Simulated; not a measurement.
# Relaxation of Sn$_{2}$Ir

All numbers below come from an electronic-structure code, DFT PBE, scalar-relativistic, plane waves, PAW. Run with 420 eV cutoff, 12×12×12 k-mesh, Gaussian smearing of 0.10 eV, no spin polarisation.

What was changed: relaxed at 25 GPa.

Spin–orbit coupling is left out, which can shift energies with elements as heavy as these.

Other phases may be more stable at this pressure.

Input:

```yaml
crystal:
  lattice:
    - [0.0, 3.0487565065, 3.0487565065]
    - [3.0487565065, 0.0, 3.0487565065]
    - [3.0487565065, 3.0487565065, 0.0]
  atoms:
    - { symbol: Sn, position: [0.25, 0.25, 0.25] }
    - { symbol: Sn, position: [0.75, 0.75, 0.75] }
    - { symbol: Ir, position: [0.0, 0.0, 0.0] }
basis:
  ecutwfc: 420
kpoints:
  mp_grid: { grid: [12, 12, 12] }
hamiltonian:
  xc: pbe
scf:
  occupations: { method: gaussian, width: 0.1 }
output:
  forces: true
  stress: true
  eigenvalues: true
relax:
  adjacent_minimum: "off"
  f_tol: 0.008
  max_steps: 50
  cell: { stress_tol: 0.08, p_target: 25.0 }
```

F is the free energy. Steps run on the plane waves of an earlier cell, but the last one, and at times one on the way, on a freshly chosen basis, so a repeated geometry can differ a little in energy. The relaxation lowers the enthalpy F + PV at the target pressure, so F itself can rise.

At step 2 F + PV rises: a step can overshoot before the optimiser corrects it.

Steps:

```csv
step,F − F(1) (eV),largest force component (eV/Å),V (Å³/atom),P (GPa)
1,0.0000,0.000,18.892,27.36
2,-0.2775,0.000,19.525,19.92
3,-0.0955,0.000,19.088,24.91
4,-0.0923,0.000,19.081,25.00
5,-0.0927,0.000,19.081,25.00
```

Relaxed structure:

```
CELL_PARAMETERS angstrom
0.00000 3.05891 3.05891
3.05891 0.00000 3.05891
3.05891 3.05891 0.00000
ATOMIC_POSITIONS crystal
Sn 0.25000 0.25000 0.25000
Sn 0.75000 0.75000 0.75000
Ir 0.00000 0.00000 0.00000
```

It takes space group Fm-3m (No. 225, cubic). The conventional cell has a = 6.118 Å, b = 6.118 Å, c = 6.118 Å, α = 90.00°, β = 90.00°, γ = 90.00°. Sn (site symmetry -43m) is surrounded by 4 Ir at 2.65 Å. Around Ir (site symmetry m-3m) lie 8 Sn at 2.65 Å.

The run converged. The run took about 29 core-seconds.